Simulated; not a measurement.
**Ti2CN: the effect of functional**

The system is Ti2CN.

```xyz
4
Lattice="1.5136 0.8739 4.9555 -1.5136 0.8739 4.9555 0.0000 -1.7478 4.9555" Properties=species:S:1:pos:R:3 pbc="T T T"
Ti    0.0000    0.0000    3.7280
Ti    0.0000    0.0000   11.1385
N     0.0000    0.0000    7.4333
C     0.0000    0.0000    0.0000
```

The cell comes from a database or a generator and needn't be the stable form of this composition.

Alike in all runs:

* Program: an electronic-structure code
* Task: band structure
* Potentials or basis: all-electron LAPW, scalar-relativistic
* Basis error allowed: 0.002 eV/atom
* k mesh: 10 × 10 × 10
* Occupations: fermi-dirac, width 0.05 eV
* Spin: no spin polarisation

Problem. One run gave: pressure -13.0 GPa. Which functional did it use?
A. LDA
B. r2SCAN
C. PBEsol

Solution. A.

| functional | cutoff | pressure (GPa) |
| --- | --- | --- |
| PBEsol | 308 eV (chosen from the basis error) | -6.8 |
| LDA | 307 eV (chosen from the basis error) | -13.0 |
| r2SCAN | 309 eV (chosen from the basis error) | -1.1 |

Wall time of the runs with 4 atoms in the input: PBEsol band structure, 15 s; LDA band structure, 15 s; r2SCAN band structure, 16 s. They ran on 2 threads of Intel Xeon 6975P-C (Granite Rapids). Each time covers all that its run computed. The hosts were shared with other jobs. The program was a development build.
